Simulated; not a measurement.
**InP: random displacements**

Theory: DFT PBE, scalar-relativistic, plane waves, PAW. Cutoff 420 eV, Γ-centred 6×6×6 k-points, Gaussian smearing of 0.05 eV. No spin polarisation. Energies are free energies at this smearing, counted from the undisturbed cell; pressure is positive in compression.

Reference structure (relaxed at this level):

```xyz
8
Lattice="5.9601 0.0000 0.0000 0.0000 -5.9601 0.0000 0.0000 0.0000 -5.9601" Properties=species:S:1:pos:R:3 pbc="T T T"
In    0.0000   -2.9800   -2.9800
In    2.9800    0.0000   -2.9800
In    2.9800   -2.9800    0.0000
In    0.0000    0.0000    0.0000
P     4.4701   -4.4701   -4.4701
P     1.4900   -1.4900   -4.4701
P     1.4900   -4.4701   -1.4900
P     4.4701   -1.4900   -1.4900
```

The atoms are displaced (Å, in the unstrained cell):

| atom | ux | uy | uz |
| --- | --- | --- | --- |
| In1 | -0.113 | 0.114 | -0.076 |
| In2 | -0.066 | 0.050 | -0.047 |
| In3 | 0.194 | 0.059 | -0.076 |
| In4 | 0.022 | -0.042 | 0.086 |
| P5 | -0.094 | -0.055 | 0.051 |
| P6 | 0.086 | -0.164 | 0.014 |
| P7 | -0.080 | -0.009 | 0.131 |
| P8 | 0.051 | 0.048 | -0.081 |

The cell is not strained.

Problem. What are the energy change, the stress and the forces?

Solution. ΔE = 59.6 meV/atom; stress (xx, yy, zz, yz, xz, xy; compression positive) (0.24, 0.23, 0.41, -0.55, -1.88, 0.95) GPa; gap on the mesh 0.20 eV.
```tsv
atom	Fx (eV/Å)	Fy	Fz
In1	0.76	-1.43	0.30
In2	-0.93	-0.34	1.01
In3	-0.88	-0.81	-0.06
In4	0.10	-0.19	0.20
P5	0.97	0.53	-0.65
P6	-0.13	0.83	-0.31
P7	0.47	0.60	-0.92
P8	-0.36	0.81	0.44
```

Cost: 1 run of about 0.73 core-minutes, on Intel Xeon 6975P-C (Granite Rapids) (shared hosts).